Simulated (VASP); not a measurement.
# MoSe2: relaxation of cell and atoms with r2SCAN+rVV10

The system is MoSe2, a slab with vacuum.

```
Se Mo
1.0
     3.30751    0.00000    0.00000
    -1.65376    2.86439    0.00000
     0.00000    0.00000   21.22500
Se Mo
2 1
Direct
  0.33333 0.66667 0.42181
  0.33333 0.66667 0.57819
  0.66667 0.33333 0.50000
```

```json
{"Program": "VASP 6.6.1", "Task": "relaxation of cell and atoms", "Functional": "r2SCAN", "Dispersion": "rVV10", "Potentials or basis": "VASP PAW PBE potentials, release 64 (Se, Mo_sv)", "Cutoff": "600 eV", "k mesh": "12 × 12 × 1", "Occupations": "gaussian, width 0.03 eV", "Spin": "no spin polarisation", "Further INCAR settings": "ALGO = Normal; EDIFF = 1e-07; IBRION = 2; EDIFFG = -0.005; NSW = 90; ISIF = 3"}
```

- Relaxed volume: 67.04 Å³/atom
- Relaxed cell: a = 3.308 Å, b = 3.308 Å, c = 21.225 Å, α = 90.00°, β = 90.00°, γ = 120.00°
- Space group after relaxing (to 0.05 Å): P-6m2 (No. 187)
- Energy gained by relaxing: 1.5 meV/atom
- Ionic steps: 20
- Largest force after relaxing: 0.004 eV/Å
- Band gap on the k mesh: 1.57 eV, direct

Forces on the atoms (eV/Å):
```
Se   0.000  0.000  0.004
Se   0.000  0.000 -0.004
Mo   0.000  0.000  0.000
```

Step by step:
| step | energy change (eV) | largest force (eV/Å) | pressure (GPa) | volume (Å³) |
| --- | --- | --- | --- | --- |
| 1 | 0.0000 | 0.0168 | 0.11 | 201.09 |
| 2 | -0.0040 | 0.0563 | -0.17 | 201.81 |
| 3 | -0.0044 | 0.0241 | -0.06 | 201.33 |
| 4 | -0.0044 | 0.0174 | -0.04 | 201.23 |
| 5 | -0.0044 | 0.0125 | -0.03 | 201.16 |
| 6 | -0.0044 | 0.0101 | -0.02 | 201.12 |
| 7 | -0.0044 | 0.0089 | -0.02 | 201.10 |
| 8 | -0.0044 | 0.0083 | -0.01 | 201.09 |
| 9 | -0.0044 | 0.0081 | -0.01 | 201.09 |
| 10 | -0.0044 | 0.0079 | -0.01 | 201.09 |
| 11 | -0.0044 | 0.0078 | -0.01 | 201.09 |
| 12 | -0.0044 | 0.0077 | -0.01 | 201.09 |
| 13 | -0.0044 | 0.0077 | -0.01 | 201.09 |
| 14 | -0.0044 | 0.0077 | -0.01 | 201.09 |
| 15 | -0.0044 | 0.0077 | -0.01 | 201.09 |
| 16 | -0.0044 | 0.0077 | -0.01 | 201.09 |
| 17 | -0.0044 | 0.0077 | -0.01 | 201.09 |
| 18 | -0.0044 | 0.0077 | -0.01 | 201.09 |
| 19 | -0.0044 | 0.0077 | -0.01 | 201.09 |
| 20 | -0.0044 | 0.0043 | -0.01 | 201.11 |

Final structure:
```
CELL_PARAMETERS angstrom
3.30771 0.00000 0.00000
-1.65386 2.86456 0.00000
0.00000 0.00000 21.22500
ATOMIC_POSITIONS crystal
Se 0.33333 0.66667 0.42182
Se 0.33333 0.66667 0.57818
Mo 0.66667 0.33333 0.50000
```

Levels at points of the mesh, in eV from the valence-band top:
| k point | band 10 | band 11 | band 12 | band 13 | band 14 | band 15 | band 16 | band 17 |
| --- | --- | --- | --- | --- | --- | --- | --- | --- |
| (0.00, 0.00, 0.00) | -1.93 | -1.26 | -1.26 | -0.23 | 3.02 | 3.02 | 3.27 | 3.27 |
| (0.50, 0.00, 0.00) | -2.95 | -2.00 | -0.78 | -0.72 | 2.03 | 2.47 | 3.85 | 4.28 |

Run time: 92 min on 2 MPI ranks on Intel(R) Xeon(R) 6975P-C (Granite Rapids) (shared host), peak memory 0.97 GiB a rank.

Caveat: the PAW data sets were made with another functional, which shifts forces and pressure a little. r2SCAN opens gaps a little over a GGA but as a rule still falls short of measured ones.
